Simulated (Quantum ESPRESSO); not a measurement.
# MnSe: equation of state with LDA

MnSe:

```
Se Mn
1.0
     0.00000    2.91000    2.91000
     2.91000    0.00000    2.91000
     2.91000    2.91000    0.00000
Se Mn
1 1
Direct
  0.75000 0.75000 0.75000
  0.00000 0.00000 0.00000
```

```yaml
Program: Quantum ESPRESSO 7.5
Task: equation of state
Functional: LDA
Potentials_or_basis: GBRV 1.5 LDA
Cutoff: 612 eV
Density_cutoff: 4898 eV
k_mesh: 8 × 8 × 8
Occupations: fermi-dirac, width 0.05 eV
Spin: collinear spin, ferromagnetic start
Starting_moments: "[0.0, 4.0] μB"
```

| Quantity | Value |
| --- | --- |
| Equilibrium volume | 22.18 Å³/atom (rough: see the caveat) |
| Bulk modulus | 26 GPa (rough) |

Energy against volume, from the lowest point:
```tsv
volume (Å³/atom)	energy (meV/atom)
23.164	0.00
23.656	4.65
24.149	11.54
24.642	20.31
25.135	31.01
25.628	43.72
26.121	58.46
```

All runs of the series together: 6.6 min on 2 threads of Intel(R) Xeon(R) Processor @ 2.50GHz (Skylake/Cascade Lake), with other jobs on the host.

Caveat: the fit is doubtful: noisy points or a state that changes with volume; the minimum lies near or beyond the end of the volumes run.
